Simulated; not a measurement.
# Band structure of TlI

```yaml
crystal:
  lattice:
    - [4.23821, 0.00000, 0.00000]
    - [0.00000, 4.23821, 0.00000]
    - [0.00000, 0.00000, 4.23821]
  atoms:
    - { symbol: Tl, position: [0.00000, 0.00000, 0.00000] }
    - { symbol: I, position: [0.50000, 0.50000, 0.50000] }
```

Atom numbers follow the list: Tl1, I2.

Structure from Materials Project entry mp-23197 (possibly hypothetical), not relaxed further.

No spin–orbit coupling, which matters for the heavy atoms here.

Theory: DFT, PBE, all-electron LAPW, scalar-relativistic.

The runs use a Γ-centred 6×6×6 k mesh, Fermi–Dirac smearing of 0.01 eV, basis error target 0.5 meV/atom, no spin polarisation.

Points in fractions of the reciprocal vectors of this cell: Γ (0, 0, 0), X (0, 0.5, 0), M (0.5, 0.5, 0), R (0.5, 0.5, 0.5). The path joins them by straight lines in the order Γ–X–M–Γ–R–X–R–M; legs that retrace an earlier one aren't tabulated. Energies are in eV from the top of the valence band.

Task: List the levels at M between -8 and 6 eV.

Result: -4.14, -2.67 (×2), -0.20, 4.71 (×2), 5.97.

Task: List the levels at X between -8 and 6 eV.

Result: -5.46, -0.35 (×2), -0.10, 1.93, 4.71 (×2).

Task: List the levels at Γ between -8 and 6 eV.

Result: -4.46, -0.92 (×3), 5.84 (×2).

Task: What is the band gap?

Result: 1.71 eV.

Kohn–Sham gaps of semilocal functionals usually fall short of measured ones.

The run behind this (2 atoms in its input) took 11 s of wall time on one thread (processor not recorded). The program was a development build.
